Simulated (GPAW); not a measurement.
Ti:

```xyz
1
Lattice="-1.6410 1.6410 1.6410 1.6410 -1.6410 1.6410 1.6410 1.6410 -1.6410" Properties=species:S:1:pos:R:3 pbc="T T T"
Ti    0.0000    0.0000    0.0000
```

This isn't the form of Ti at room conditions, which is hcp.

| Property | Result |
| --- | --- |
| Program | GPAW 26.7.0 |
| Task | relaxation of cell and atoms |
| Functional | revPBE |
| Dispersion | D3(BJ) |
| Potentials or basis | the program's PAW data sets (release 1.2.1) made for this functional |
| Cutoff | 600 eV |
| Basis | pw |
| k mesh | 11 × 11 × 11 |
| Occupations | fermi-dirac, width 0.05 eV |
| Spin | no spin polarisation |

At the start: pressure -11.2 GPa; volume 17.68 Å³/atom.

Problem. Where does the relaxation end?

Solution. Over 13 steps the energy falls by 63.9 meV/atom and the volume is 15.83 Å³/atom (-10.4 %); space group Im-3m (No. 229, to 0.05 Å).

Step by step:
```
step  energy change (eV)  largest force (eV/Å)  pressure (GPa)  volume (Å³)
   1              0.0000                0.0000          -11.21        17.68
   2             -0.0358                0.0000           -8.08        17.03
   3             -0.0635                0.0000           -1.66        15.99
   4             -0.0420                0.0000            7.03        14.95
   5             -0.0455                0.0000            6.33        15.02
   6             -0.0512                0.0000            5.04        15.16
   7             -0.0575                0.0000            3.31        15.36
   8             -0.0621                0.0000            1.35        15.60
   9             -0.0639                0.0000           -0.62        15.85
  10             -0.0639                0.0000           -0.61        15.85
  11             -0.0639                0.0000           -0.58        15.85
  12             -0.0639                0.0000           -0.54        15.84
  13             -0.0639                0.0000           -0.49        15.83
```

Final structure:
```
Ti
1.0
    -1.58191    1.58191    1.58191
     1.58191   -1.58191    1.58191
     1.58191    1.58191   -1.58191
Ti
1
Direct
  0.00000 0.00000 0.00000
```

Caveat: the real-space grid changes only in steps as the cell moves; the volume moved by -10 % from the deposited cell, more than functionals usually miss; pairwise dispersion overbinds metals, which lowers pressure and volume.

Time and hardware: the revPBE+D3(BJ) cell relaxation behind this needed 76 s on one thread of Arm Neoverse V1. The host was shared with other jobs, which can slow a run.
